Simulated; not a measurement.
Input and command of a calculation (plane waves; scalar-relativistic PAW potentials unless the input names others):

```yaml
crystal:
  lattice:
    - [-3.8109987816, 0.0, 0.0]
    - [-1.9054993908, -3.3004217586, 0.0]
    - [0.0, 0.0, 16.774]
  atoms:
    - { symbol: Sn, position: [0.0, 0.0, 0.5487957553] }
    - { symbol: Sn, position: [0.0, 0.0, 0.1829319184] }
    - { symbol: Se, position: [0.3333333333, 0.3333333333, 0.6402617146] }
    - { symbol: Se, position: [0.3333333333, 0.3333333333, 0.2743978777] }
    - { symbol: Se, position: [0.6666666667, 0.6666666667, 0.0914659592] }
    - { symbol: Se, position: [0.6666666667, 0.6666666667, 0.4573297961] }
basis:
  ecutwfc: 420
kpoints:
  mp_grid: { grid: [8, 8, 3] }
hamiltonian:
  xc: PBE-sol
  dispersion: d3bj
scf:
  occupations: { method: gaussian, width: 0.05 }
  max_iter: 80
output:
  forces: true
  eigenvalues: true
  stress: true
```

```bash
dft run input.yaml --threads 2 --pin off --max-ram 5120MiB --backend cpu --events-out ev --progress --plain --runs-dir out
```

What is wrong with this input?

The program refuses it, because of an unknown functional (hamiltonian.xc: "pbe" → "PBE-sol"; the functional meant is spelt pbesol). With the sound run's settings it is accepted.

Abridged log:
```
Error: YAML parse error: error: line 18 column 7: hamiltonian.xc: unknown variant `PBE-sol`, expected one of `lda`, `lda-pw`, `pw92`, `pbe`, `pbesol`, `rpbe`, `revpbe`, `blyp`, `pbe0`, `revpbe0`, `b3lyp`, `b3lyp5`, `hse06`, `wpbeh`, `hiss`, `lc_wpbe`, `cam_b3lyp`, `hf`, `r2scan`, `r2scanh`, `r2scan0`, `r2scan50`
  --> <input>:18:7
   |
16 |   mp_grid: { grid: [8, 8, 3] }
17 | hamiltonian:
18 |   xc: PBE-sol
   |       ^ hamiltonian.xc: unknown variant `PBE-sol`, expected one of `lda`, `lda-pw`, `pw92`, `pbe`, `pbesol`, `rpbe`, `revpbe`, `blyp`, `pbe0`, `revpbe0`, `b3lyp`, `b3lyp5`, `hse06`, `wpbeh`, `hiss`, `lc_wpbe`, `cam_b3lyp`, `hf`, `r2scan`, `r2scanh`, `r2scan0`, `r2scan50`
19 |   dispersion: d3bj
20 | scf:
   |
```